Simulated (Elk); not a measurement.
Write the native input for Elk 11.2.3 (patched build) that does the following.

| Quantity | Value |
| --- | --- |
| Task | band structure |
| Functional | TB-mBJ |
| Potentials or basis | APW+lo |
| rgkmax | 8 |
| k mesh | 8 × 8 × 5 |
| Occupations | fermi-dirac, width 0.05 eV |
| Spin | no spin polarisation |
| Band path | G-M-K-G-A-L-H-A |
| tasks | [0, 21] |
| Muffin-tin radii | Te 2.35, Pd 2.35 bohr |
| gmaxvr | 14 |
| lmaxapw | 10 |
| lmaxo | 10 |
| nrmtscf | 1.5 |
| nempty | 8 |
| epsengy | 1e-05 |
| maxscl | 120 |
| mixtype | 1 |
| beta0 | 0.15 |
| metagga | yes |

The system is Te2Pd (Merenskyite).

```xyz
3
Lattice="4.0365 0.0000 0.0000 -2.0183 3.4957 0.0000 0.0000 0.0000 5.1262" Properties=species:S:1:pos:R:3 pbc="T T T"
Te    2.0183    1.1652    3.8446
Te    0.0000    2.3305    1.2815
Pd    0.0000    0.0000    0.0000
```

The input as run:

elk.in

```
tasks
  0
  21

xctype
  100 208 12

rgkmax
  8.0

gmaxvr
  14.0

lmaxapw
  10

lmaxo
  10

nrmtscf
  1.5

nempty
  8

epsengy
  1e-05

maxscl
  120

stype
  3

swidth
  0.001837466

mixtype
  1

beta0
  0.15

metagga
  .true.

plot1d
  8 80
  0.0 0.0 0.0
  0.5 0.0 0.0
  0.3333333333 0.3333333333 0.0
  0.0 0.0 0.0
  0.0 0.0 0.5
  0.5 0.0 0.5
  0.3333333333 0.3333333333 0.5
  0.0 0.0 0.5

sppath
  './'

avec
  7.62787950205 0.00000000000 0.00000000000
  -3.81393975103 6.60593742583 0.00000000000
  0.00000000000 0.00000000000 9.68711406006

atoms
  2
  'Te.in'
  2
  0.6666666667 0.3333333333 0.7500000000   0.000 0.000 0.000
  0.3333333333 0.6666666667 0.2500000000   0.000 0.000 0.000
  'Pd.in'
  1
  0.0000000000 0.0000000000 0.0000000000   0.000 0.000 0.000

ngridk
  8 8 5
```

Te.in

```
 'Te'                                       : spsymb
 'tellurium'                                : spname
  -52.0000                                  : spzn
   232600.5708                              : spmass
  0.277350E-06    2.3500    40.9670    600    : rminsp, rmt, rmaxsp, nrmt
  17                                        : nstsp
   1   0   1   2.00000  T                   : nsp, lsp, ksp, occsp, spcore
   2   0   1   2.00000  T
   2   1   1   2.00000  T
   2   1   2   4.00000  T
   3   0   1   2.00000  T
   3   1   1   2.00000  T
   3   1   2   4.00000  T
   3   2   2   4.00000  T
   3   2   3   6.00000  T
   4   0   1   2.00000  T
   4   1   1   2.00000  T
   4   1   2   4.00000  T
   4   2   2   4.00000  F
   4   2   3   6.00000  F
   5   0   1   2.00000  F
   5   1   1   2.00000  F
   5   1   2   2.00000  F
   1                                        : apword
    0.1500   0  F                           : apwe0, apwdm, apwve
   0                                        : nlx
   5                                        : nlorb
   0   2                                    : lorbl, lorbord
    0.1500   0  F                           : lorbe0, lorbdm, lorbve
    0.1500   1  F
   1   2                                    : lorbl, lorbord
    0.1500   0  F                           : lorbe0, lorbdm, lorbve
    0.1500   1  F
   2   2                                    : lorbl, lorbord
    0.1500   0  F                           : lorbe0, lorbdm, lorbve
    0.1500   1  F
   2   2                                    : lorbl, lorbord
    0.1500   0  F                           : lorbe0, lorbdm, lorbve
   -1.5022   0  T
   0   2                                    : lorbl, lorbord
    0.1500   0  F                           : lorbe0, lorbdm, lorbve
   -0.5594   0  T
```

Pd.in

```
 'Pd'                                       : spsymb
 'palladium'                                : spname
  -46.0000                                  : spzn
   193991.7927                              : spmass
  0.294884E-06    2.3500    40.2224    500    : rminsp, rmt, rmaxsp, nrmt
  14                                        : nstsp
   1   0   1   2.00000  T                   : nsp, lsp, ksp, occsp, spcore
   2   0   1   2.00000  T
   2   1   1   2.00000  T
   2   1   2   4.00000  T
   3   0   1   2.00000  T
   3   1   1   2.00000  T
   3   1   2   4.00000  T
   3   2   2   4.00000  T
   3   2   3   6.00000  T
   4   0   1   2.00000  F
   4   1   1   2.00000  F
   4   1   2   4.00000  F
   4   2   2   4.00000  F
   4   2   3   6.00000  F
   1                                        : apword
    0.1500   0  F                           : apwe0, apwdm, apwve
   0                                        : nlx
   6                                        : nlorb
   0   2                                    : lorbl, lorbord
    0.1500   0  F                           : lorbe0, lorbdm, lorbve
    0.1500   1  F
   1   2                                    : lorbl, lorbord
    0.1500   0  F                           : lorbe0, lorbdm, lorbve
    0.1500   1  F
   2   2                                    : lorbl, lorbord
    0.1500   0  F                           : lorbe0, lorbdm, lorbve
    0.1500   1  F
   0   2                                    : lorbl, lorbord
    0.1500   0  F                           : lorbe0, lorbdm, lorbve
   -3.1379   0  T
   1   2                                    : lorbl, lorbord
    0.1500   0  F                           : lorbe0, lorbdm, lorbve
   -1.8352   0  T
   2   2                                    : lorbl, lorbord
    0.1500   0  F                           : lorbe0, lorbdm, lorbve
   -0.1522   0  T
```

Potentials or basis: APW+lo.

Command:

```console
$ OMP_NUM_THREADS=4 elk
```

Results of the run:

* Band gap along the path: none (metal or under the smearing width)
* Density of states at the Fermi level: 1.96 states/eV per cell

Caveat: this is a model potential without an energy functional, so only levels have meaning; spin-orbit coupling is left out, which moves the levels of the heavy elements; some core charge leaks from the spheres.

Run time: 23 min on 4 threads of Intel(R) Xeon(R) Processor @ 2.50GHz (Skylake/Cascade Lake) (shared host), peak memory 0.66 GiB.
